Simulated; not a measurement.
Convergence notes, G0W0 on MgCl2 (P-3m1)

A 3-atom cell of MgCl2 started from a crystallographic database, relaxed with r2SCAN+rVV10; one-shot G0W0 without spin-orbit coupling. The values are computed, spin-unpolarised, and not measurements.

```xyz
3
Lattice="3.6233 0.0000 0.0000 -1.8116 3.1378 0.0000 0.0000 0.0000 5.8375" Properties=species:S:1:pos:R:3 pbc="T T T"
Mg    0.0000    0.0000    0.0000
Cl    0.0000    2.0919    1.3685
Cl    1.8116    1.0459    4.4690
```

Gaps are read over the mesh points alone. G0W0 here is at a finite number of bands, screening cutoff and k mesh, not at the basis limit.

| start | potentials | frequency model | mesh | empty bands | screening cutoff (eV) | Kohn-Sham gap (eV) | G0W0 gap (eV) |
| --- | --- | --- | --- | --- | --- | --- | --- |
| PBE | PAW | contour deformation | 6×6×4 | 150 | 100 | 5.55 | 7.97 |
| PBE | PAW | contour deformation | 6×6×4 | 363 | 180 | 5.55 | 8.11 |
| PBE | PAW | contour deformation | 6×6×4 | 706 | 260 | 5.55 | 8.18 |
| HSE06 | PAW | contour deformation | 6×6×4 | 363 | 180 | 6.95 | 8.73 |
| r2SCAN | PAW | contour deformation | 6×6×4 | 363 | 180 | 6.41 | 8.54 |
| PBE0 | PAW | contour deformation | 6×6×4 | 363 | 180 | 7.69 | 8.94 |
| PBE | PAW | Godby-Needs pole | 6×6×4 | 363 | 180 | 5.55 | 8.08 |
| PBE | PAW | contour deformation | 12×12×4 | 107 | 80 | 5.55 | 7.90 |
| PBE | norm-conserving | contour deformation | 6×6×4 | 363 | 180 | 5.55 | 8.11 |

The quasiparticle gap on this mesh is 8.18 eV (direct at Γ), against 5.55 eV from PBE: +2.63 eV. Renormalisation factors Z lie between 0.79 and 0.85.

Raising bands and cutoff together moves the gap by +0.14 eV (100 to 180 eV), then +0.07 eV (180 to 260 eV); the last step is still large, so the basis limit isn't reached. Starting from HSE06 (6.95 eV against PBE's 5.55 eV) gives 8.73 eV, +0.62 eV from G0W0@PBE at the same screening cutoff. Starting from r2SCAN (6.41 eV against PBE's 5.55 eV) gives 8.54 eV, +0.43 eV from G0W0@PBE at the same screening cutoff. Starting from PBE0 (7.69 eV against PBE's 5.55 eV) gives 8.94 eV, +0.83 eV from G0W0@PBE at the same screening cutoff. The Godby-Needs plasmon pole differs from contour deformation by -0.03 eV. Norm-conserving potentials (wave cutoff 1143 eV against 420 eV) shift the quasiparticle gap by 0.00 eV and the PBE gap by 0.00 eV. r2SCAN runs take a wave cutoff of 500 eV.

Time and hardware: 9 timed runs behind this (inputs of 3 atoms) took 56 s to 8.8 min of wall time each (median 3.4 min), on one NVIDIA H100 GPU, with one thread of AMD EPYC 7R13 (Zen 3). The hosts were shared, so the times are rough. The program was a development build.
